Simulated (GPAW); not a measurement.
A run of GPAW 26.7.0 is set up as follows.

File run.py:

```python
from ase.filters import FrechetCellFilter
from ase.io import read, write
from ase.optimize import BFGS
from gpaw import GPAW, PW

atoms = read('TaRu.xyz')

calc = GPAW(mode=PW(600),
            xc='PBE',
            kpts={'size': (7, 7, 7), 'gamma': True},
            occupations={'name': 'fermi-dirac', 'width': 0.05},
            nbands=28,
            convergence={'density': 1e-05, 'energy': 1e-05},
            maxiter=150,
            txt='gpaw.txt')
atoms.calc = calc
opt = BFGS(FrechetCellFilter(atoms), trajectory='relax.traj', logfile='-')
done = opt.run(fmax=0.02, steps=60)
calc.write('gs.gpw')
write('result.traj', atoms)
print('Converged:', done)
print('Cell:', atoms.cell.cellpar().round(4))
print('Volume:', round(atoms.get_volume(), 4))
print(atoms.get_scaled_positions().round(5))
```

TaRu.xyz

```xyz
2
Lattice="3.1870000000 0.0000000000 0.0000000000 0.0000000000 3.1870000000 0.0000000000 0.0000000000 0.0000000000 3.1870000000" Properties=species:S:1:pos:R:3 pbc="T T T"
Ta     1.5935000000      1.5935000000      1.5935000000
Ru     0.0000000000      0.0000000000      0.0000000000
```

Potentials or basis: GPAW PAW data sets (gpaw-data 1.2.1), pw.

The run is started by

```console
$ OMP_NUM_THREADS=1 python run.py
```

(1) Predict the relaxed volume.

(2) Predict the space group after relaxing (to 0.05 Å).

(3) Estimate the relaxed cell.

(4) What does it give for the band gap on the k mesh?

## Answers

(1) 15.95 Å³/atom.

(2) Pm-3m (No. 221).

(3) a = 3.172 Å, b = 3.172 Å, c = 3.172 Å, α = 90.00°, β = 90.00°, γ = 90.00°.

(4) none (metal or under the smearing width).

Caveat: the real-space grid changes only in steps as the cell moves.

The PBE cell relaxation behind this (2 atoms in its input) took 33 s of wall time on one thread of Arm Neoverse V1. The host was shared with other jobs, which can slow a run.
